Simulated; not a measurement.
TaAl3:

```
CELL_PARAMETERS angstrom
-1.92060 1.92060 4.27010
1.92060 -1.92060 4.27010
1.92060 1.92060 -4.27010
ATOMIC_POSITIONS crystal
Ta 0.50000 0.50000 0.00000
Al 0.25000 0.75000 0.50000
Al 0.75000 0.25000 0.50000
Al 0.00000 0.00000 0.00000
```

```yaml
Program: an electronic-structure code
Task: relaxation of cell and atoms
Functional: PBEsol
Dispersion: D3(BJ)-ATM
Potentials_or_basis: built-in PAW
Cutoff: "420 eV (not typed: the program's choice for these potentials)"
k_mesh: 10 × 10 × 10
Occupations: fermi-dirac, width 0.05 eV
Spin: no spin polarisation
```

At the start: volume 15.75 Å³/atom.

Task: How do energy, volume and symmetry change on relaxing?

Result: It ends after 7 steps and the volume is 15.14 Å³/atom (-3.8 %); space group I4/mmm (No. 139, to 0.05 Å).

Step by step:
| step | energy change (eV) | largest force (eV/Å) | volume (Å³) |
| --- | --- | --- | --- |
| 1 | 0.0000 | 0.0000 | 63.00 |
| 2 | -0.0094 | 0.0000 | 58.66 |
| 3 | -0.0425 | 0.0000 | 60.70 |
| 4 | -0.0427 | 0.0000 | 60.60 |
| 5 | -0.0419 | 0.0000 | 60.60 |
| 6 | -0.0419 | 0.0000 | 60.58 |
| 7 | -0.0419 | 0.0000 | 60.58 |

Final structure:
```
CELL_PARAMETERS angstrom
-1.89667 1.89667 4.20998
1.89667 -1.89667 4.20998
1.89667 1.89667 -4.20998
ATOMIC_POSITIONS crystal
Ta 0.50000 0.50000 0.00000
Al 0.25000 0.75000 0.50000
Al 0.75000 0.25000 0.50000
Al 0.00000 0.00000 0.00000
```

Caveat: the plane-wave basis is chosen anew once the cell has moved, so the energies of steps on either side of that aren't comparable; pairwise dispersion overbinds metals, which lowers pressure and volume; the PAW data sets come from PBE, with cores solved anew for the run's functional, which leaves a small shift of forces and pressure.

The run behind this (4 atoms in its input) took 26 s of wall time on 2 threads of Intel Xeon Platinum 8488C (Sapphire Rapids), with a peak memory of 0.5 GiB. Command: `dft run input.yaml --threads 2 --pin off --max-ram 5632MiB --backend cpu --events-out ev --progress --plain --runs-dir out`. The host was shared, and the program was a development build.
